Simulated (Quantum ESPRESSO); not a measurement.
AlIr:

```xyz
2
Lattice="2.9946 0.0000 0.0000 0.0000 2.9946 0.0000 0.0000 0.0000 2.9946" Properties=species:S:1:pos:R:3 pbc="T T T"
Ir    1.4973    1.4973    1.4973
Al    0.0000    0.0000    0.0000
```

The cell comes from a database or a generator and needn't be the stable form of this composition.

```yaml
Program: Quantum ESPRESSO 7.5
Task: single point
Functional: PBE
Potentials_or_basis: SSSP 1.3 efficiency PBE
Cutoff: 748 eV
Density_cutoff: 5987 eV
k_mesh: 9 × 9 × 9
Occupations: fermi-dirac, width 0.05 eV
Spin: no spin polarisation
```

On this cell: pressure 4.6 GPa; largest force zero by symmetry; band gap on the k mesh none (metal or under the smearing width).

The same run follows on a disturbed copy (atoms moved at random, drawn with an rms of 0.05 Å):

```
Ir Al
1.0
     2.99455    0.00000    0.00000
     0.00000    2.99455    0.00000
     0.00000    0.00000    2.99455
Ir Al
1 1
Direct
  0.51315 0.50354 0.48606
  0.01366 0.99960 0.00045
```

**Question.** What changes?

**Answer.** The energy (extrapolated to zero smearing) moves by +3.7 meV/atom; pressure 4.8 GPa; largest force 0.334 eV/Å; band gap on the k mesh none (metal or under the smearing width).

Forces on the atoms (eV/Å):
```
Ir   0.012 -0.089  0.322
Al  -0.012  0.089 -0.322
```

Stress tensor (GPa, compression positive):
```
 4.79  0.00  0.01
 0.00  4.78 -0.10
 0.01 -0.10  4.69
```

Timing: of two timed runs behind this (PBE single point; inputs of 2 atoms), the shorter needed 22 s of wall time and the longer 1.9 min, on one thread of Arm Neoverse V1. Launch command of the longer: `OMP_NUM_THREADS=1 pw.x -in pw.in > pw.out`. The hosts were shared with other jobs, which can slow a run.
